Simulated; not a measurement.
# HfTeSe: the effect of target pressure

Crystal: HfTeSe.

```
CELL_PARAMETERS angstrom
3.88401 0.00000 0.00000
-1.94201 3.36365 0.00000
0.00000 0.00000 6.76958
ATOMIC_POSITIONS crystal
Hf 0.00000 0.00000 0.98177
Te 0.66667 0.33333 0.25072
Se 0.33333 0.66667 0.76752
```

The cell comes from a database or a generator and needn't be the stable form of this composition.

Alike in all runs:

```yaml
Program: an electronic-structure code
Task: relaxation of cell and atoms
Functional: PBE
Potentials_or_basis: built-in PAW
Cutoff: "420 eV (not typed: the program's choice for these potentials)"
k_mesh: 8 × 8 × 4
Occupations: fermi-dirac, width 0.05 eV
Spin: no spin polarisation
```

Each run relaxes the cell or the atoms first.

Problem. One run gave: relaxed volume 31.05 Å³/atom. Which target pressure did it use?
A. 10 GPa
B. 2 GPa
C. 5 GPa
D. 20 GPa
E. 0 GPa

Solution. E.

```csv
target pressure,relaxed volume (Å³/atom)
0 GPa,31.05
2 GPa,27.13
5 GPa,25.18
10 GPa,23.11
20 GPa,20.80
30 GPa,19.23
```

Caveats: the plane-wave basis is chosen anew once the cell has moved, so the energies of steps on either side of that aren't comparable; this functional lacks dispersion, which binds the layers, so the pressure and a relaxed spacing across them are unreliable; the volume moved by over 15 % (some runs).

Time and hardware: 6 timed runs behind this (PBE cell relaxation; inputs of 3 atoms) needed 48 to 79 s of wall time each (median 62 s), on 2 threads of Intel Xeon Platinum 8259CL (Skylake/Cascade Lake). Launch command: `dft run input.yaml --threads 2 --pin off --max-ram 5632MiB --backend cpu --events-out ev --progress --plain --runs-dir out`. The hosts were shared, so the times are rough. The program was a development build.
